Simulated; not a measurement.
Equation of state of TaS2 from a dense series

```yaml
crystal:
  lattice:
    - [3.31400, 0.00000, 0.00000]
    - [-1.65700, 2.87001, 0.00000]
    - [0.00000, 0.00000, 12.09700]
  atoms:
    - { symbol: Ta, position: [0.00000, 0.00000, 0.25000] }
    - { symbol: Ta, position: [0.00000, 0.00000, 0.75000] }
    - { symbol: S, position: [0.33333, 0.66667, 0.12120] }
    - { symbol: S, position: [0.66667, 0.33333, 0.62120] }
    - { symbol: S, position: [0.33333, 0.66667, 0.37880] }
    - { symbol: S, position: [0.66667, 0.33333, 0.87880] }
```

Atom numbers follow the list: Ta1, Ta2, S3, S4, S5, S6.

Conventional cell: a = 3.314 Å, b = 3.314 Å, c = 12.097 Å, α = 90.00°, β = 90.00°, γ = 120.00°. Ta (atom 1) is surrounded by 6 S at 2.47 Å. S (atom 3) has 3 Ta at 2.47 Å as nearest neighbours.

The cell is COD entry 9007815, as deposited and not checked against the literature; nothing was relaxed.

No spin–orbit coupling, which matters for the heavy atoms here.

The calculation used DFT, PBEsol, all-electron LAPW, scalar-relativistic.

Settings: a Γ-centred 7×7×2 k mesh, Fermi–Dirac smearing of 0.01 eV, basis error target 0.5 meV/atom, no spin polarisation; the mesh is coarse along some axis.

The cell is scaled evenly. Fractional coordinates are held (clamped ions).

```json
{"V (Å³/atom)": "18.026", "P (GPa)": "7.84"}
{"V (Å³/atom)": "18.793", "P (GPa)": "1.32"}
{"V (Å³/atom)": "18.984", "P (GPa)": "-0.11"}
{"V (Å³/atom)": "19.176", "P (GPa)": "-1.47"}
{"V (Å³/atom)": "19.368", "P (GPa)": "-2.76"}
{"V (Å³/atom)": "19.560", "P (GPa)": "-3.98"}
{"V (Å³/atom)": "19.943", "P (GPa)": "-6.24"}
{"V (Å³/atom)": "20.327", "P (GPa)": "-8.27"}
```

Task: Fit a third-order Birch–Murnaghan curve to the pressures.

Result: P = (3B0/2)(y^(7/2) − y^(5/2))[1 + (3/4)(B0′ − 4)(y − 1)] with y = (V0/V)^(2/3) fits within 0.01 GPa for V0 = 18.969 Å³/atom, B0 = 138.2 GPa and B0′ = 4.17.

Task: Predict the pressure at the withheld volume, 18.409 Å³/atom.

Result: There y = 1.0202, so the fit gives 4.41 GPa; the run gave 4.41 GPa.

Run times: 9 timed runs behind this (inputs of 6 atoms) needed 56 to 98 s of wall time each (median 60 s), on 2 threads of Arm Neoverse V2. Launch command: `dft run input.yaml --threads 2 --pin off --max-ram 8192MiB --backend cpu --events-out ev --progress --plain --runs-dir out`. The hosts were shared, so the times are rough. The program was a development build.
